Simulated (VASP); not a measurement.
Wanted: the native input for a VASP 6.6.1 run.

```
Task                   : single point
Functional             : PBEsol
Potentials or basis    : VASP PAW PBE potentials, release 64 (Te, Pd)
Cutoff                 : 520 eV
k mesh                 : 6 × 6 × 4
Occupations            : gaussian, width 0.1 eV
Spin                   : no spin polarisation
Dipole correction      : no
Further INCAR settings : ALGO = Fast; EDIFF = 1e-06; NBANDS = 24
```

The structure of TePd (series) lies in POSCAR:

```
TePd
1.0
    4.1521000000      0.0000000000      0.0000000000
   -2.0760500000      3.5958240791      0.0000000000
    0.0000000000      0.0000000000      5.6719000000
Te Pd
2 2
Direct
    0.3333333333      0.6666666667      0.2500000000
    0.6666666667      0.3333333333      0.7500000000
    0.0000000000      0.0000000000      0.0000000000
    0.0000000000      0.0000000000      0.5000000000
```

The input as run:

INCAR

```
ALGO = Fast ; EDIFF = 1E-6
ENCUT = 520 ; GGA = PS
ISIF = 2 ; ISMEAR = 0
LASPH = T ; LCHARG = T
LELF = T ; LREAL = F
LVHAR = T ; LWAVE = F
NBANDS = 24 ; NELM = 100
PREC = Accurate ; SIGMA = 0.1
```

KPOINTS

```
k-points
0
Gamma
  6 6 4
```

Potentials or basis: VASP PAW PBE potentials, release 64 (Te, Pd).

Command:

```sh
$ cat potpaw_PBE.64/Te/POTCAR potpaw_PBE.64/Pd/POTCAR > POTCAR
$ mpirun -np 1 vasp_std > vasp.out
```

It gave:

```
Pressure               : -0.8 GPa
Band gap on the k mesh : none (metal or under the smearing width)
```

Caveat: the PAW data sets were made with another functional, which shifts forces and pressure a little.

Wall time 19 s on 1 thread of Intel(R) Xeon(R) 6975P-C (Granite Rapids) (shared host), peak memory 0.21 GiB.
